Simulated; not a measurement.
SiO2 (P3_221) from a database structure, relaxed with r2SCAN. Space group P3_221 (No. 154), trigonal; conventional cell a = 4.919 Å, c = 5.415 Å, 12.61 Å³ an atom. Around Si lie 4 O at 1.61–1.62 Å; around O lie 2 Si at 1.61–1.62 Å.

The axes x, y and z are those of this cell:
```xyz
9
Lattice="4.9193 0.0000 0.0000 -2.4597 4.2603 0.0000 0.0000 0.0000 5.4153" Properties=species:S:1:pos:R:3 pbc="T T T"
Si   -1.1532    1.9974    1.8051
Si    1.3065    2.2629    0.0000
Si    2.3064    0.0000    3.6102
O    -1.0896    3.1133    2.9725
O     0.7813    3.6472    4.7776
O     0.3083    1.7600    1.1674
O     1.3700    1.1470    4.2479
O     2.7679    2.5003    0.6377
O     3.2410    0.6130    2.4428
```

Unstrained: With PBE the valence top lies at K and the conduction bottom at Γ, 5.947 eV higher; the smallest vertical gap, at Γ–A (0.10 of the way from Γ), is 6.232 eV. r2SCAN gives an indirect gap of 6.601 eV, from K to Γ; the least direct gap is 6.886 eV at Γ–A (0.10 of the way from Γ). HSE06 gives an indirect gap of 7.785 eV, from K to Γ; the least direct gap is 8.081 eV at Γ–A (0.10 of the way from Γ). Meshes: PBE 6×6×6, r2SCAN 6×6×6, HSE06 6×6×4. Strains are changes of length per length. After each strain the atoms were relaxed again with r2SCAN within the symmetry that the strain leaves, so tilts or polar shifts that break it weren't tested; points keep the names that they have in the unstrained zone. Calculated for a static, non-magnetic cell.

**Question.** Apply uniaxial +2.0 % along z, other directions held. How far does the gap move, against the unstrained cell?

**Answer.** PBE: the gap goes from 5.947 to 5.890 eV (-0.057 eV). r2SCAN: the gap goes from 6.601 to 6.534 eV (-0.067 eV). HSE06: the gap goes from 7.785 to 7.719 eV (-0.066 eV). The r2SCAN energy rises by 1.6 meV an atom.

**Question.** Apply uniaxial +1.0 % along z, other directions held. How far does the gap move, against the unstrained cell?

**Answer.** PBE: the gap goes from 5.947 to 5.920 eV (-0.027 eV). r2SCAN: the gap goes from 6.601 to 6.569 eV (-0.032 eV). HSE06: the gap goes from 7.785 to 7.754 eV (-0.031 eV). The r2SCAN energy rises by 0.4 meV an atom.

**Question.** Estimate what uniaxial +3.0 % along z, other directions held does to the gap.

**Answer.** PBE: the gap goes from 5.947 to 5.859 eV (-0.088 eV). r2SCAN: the gap goes from 6.601 to 6.496 eV (-0.105 eV). HSE06: the gap goes from 7.785 to 7.683 eV (-0.102 eV). The r2SCAN energy rises by 3.6 meV an atom.

**Question.** Apply uniaxial -3.0 % along z, other directions held. How far does the gap move, against the unstrained cell?

**Answer.** PBE: the gap goes from 5.947 to 6.011 eV (+0.064 eV). r2SCAN: the gap goes from 6.601 to 6.679 eV (+0.078 eV). HSE06: the gap goes from 7.785 to 7.863 eV (+0.078 eV). The r2SCAN energy rises by 4.1 meV an atom.

**Question.** Estimate what uniaxial -2.0 % along z, other directions held does to the gap.

**Answer.** PBE: the gap goes from 5.947 to 5.992 eV (+0.045 eV). r2SCAN: the gap goes from 6.601 to 6.656 eV (+0.055 eV). HSE06: the gap goes from 7.785 to 7.839 eV (+0.054 eV). The r2SCAN energy rises by 1.8 meV an atom.

**Question.** Apply uniaxial -1.0 % along z, other directions held. How far does the gap move, against the unstrained cell?

**Answer.** PBE: the gap goes from 5.947 to 5.971 eV (+0.024 eV). r2SCAN: the gap goes from 6.601 to 6.630 eV (+0.029 eV). HSE06: the gap goes from 7.785 to 7.814 eV (+0.029 eV). The r2SCAN energy rises by 0.5 meV an atom.

The meshes of the hybrids are coarse, so their gaps aren't converged to the digits shown.

Wall times with 9 atoms in the input: PBE single point (7 runs), 4.5 to 5.2 s each on 2 threads; r2SCAN single point (7 runs), 10 to 11 s each on 2 threads; HSE06 single point (7 runs), 42 to 63 s each on one NVIDIA H100 GPU, with 2 threads. They ran on 2 threads of AMD EPYC 7R13 (Zen 3), plus one NVIDIA H100 GPU for 7 of the runs. The times give a sense of scale, and aren't a controlled comparison. The hosts were shared with other jobs. The program was a development build.
